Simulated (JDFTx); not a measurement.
An input for JDFTx 1.7.0 (patched build) (Fe):

File Fe.in:

```
lattice \
    0.0466085453     3.3436652478     3.3849952400 \
    3.2887190607     0.0143236138     3.3623340033 \
    3.3425747813     3.3748597128    -0.0270063784
coords-type Cartesian
ion Fe     0.0000000000     0.0000000000     0.0000000000 1

ion-species pseudo/Fe.upf
elec-cutoff 45
elec-ex-corr gga-x-b88 gga-c-lyp
kpoint-folding 5 5 5
elec-smearing Fermi 0.0036749322
elec-n-bands 14
electronic-SCF nIterations 75 energyDiffThreshold 1e-09
electronic-minimize nIterations 30 energyDiffThreshold 1e-7
elec-cutoff 20
converge-empty-states yes
forces-output-coords Cartesian

dump-name run.$VAR
dump End Ecomponents EigStats BandEigs Kpoints Forces Stress
```

Potentials or basis: PseudoDojo-SR-PBE-0.5-standard with smoothed tails.

Command:

```console
$ jdftx -c 1 -i Fe.in -o Fe.out
```

**Question.** How does this run end?

**Answer.** The run stopped without a result. It printed:

Output:

```text
*************** JDFTx 1.7.0 (patched build) ***************

Encountered 1 errors while parsing input:

Command 'elec-cutoff' should not be issued more than once

Input parsing failed with 1 errors (run with -t for command syntax)

Failed.
```

The BLYP single point behind this lasted 0.02 s of wall time on one thread of Arm Neoverse V2. The host was shared, so the time is rough.
